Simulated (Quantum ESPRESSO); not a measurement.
The system is PbO (Litharge).

```xyz
4
Lattice="3.9900 0.0000 0.0000 0.0000 3.9900 0.0000 0.0000 0.0000 5.0100" Properties=species:S:1:pos:R:3 pbc="T T T"
Pb    1.9950    0.0000    3.8076
Pb    0.0000    1.9950    1.2024
O     1.9950    1.9950    0.0000
O     0.0000    0.0000    0.0000
```

Base run:

| Item | Value |
| --- | --- |
| Program | Quantum ESPRESSO 7.5 |
| Functional | PBE |
| Potentials or basis | SSSP 1.3 efficiency PBE |
| Cutoff | 748 eV |
| Density cutoff | 5987 eV |
| k mesh | 7 × 7 × 6 |
| Occupations | fermi-dirac, width 0.05 eV |
| Spin | no spin polarisation |

Its results: band gap on the k mesh 1.41 eV, indirect (least direct gap 2.36 eV); pressure 3.3 GPa; largest force 0.086 eV/Å.

Question: The run is repeated on the same cell with these changes: functional from PBE to LDA; potentials or basis from SSSP 1.3 efficiency PBE to PseudoDojo 0.4.1 SR LDA standard; cutoff from 748 eV to 1143 eV; density cutoff from 5987 eV to 4572 eV. What comes out?

Answer: Band gap on the k mesh 1.38 eV, indirect (least direct gap 2.27 eV); pressure -3.3 GPa; largest force 0.549 eV/Å.

Caveats: spin-orbit coupling is left out, which as a rule narrows the gap of such compounds by several tenths of an eV; an odd mesh through Γ misses points on the zone boundary, where band edges often lie (some runs); the mesh misses the band edges, which the band path finds closer together (some runs).

Not every run made on this cell is shown here.

Wall times with 4 atoms in the input: PBE single point, 85 s on one thread of Arm Neoverse V2; LDA band structure, 2.5 min on one thread of Intel Xeon Platinum 8559C (Emerald Rapids). This isn't a like-for-like benchmark. The hosts were shared with other jobs.
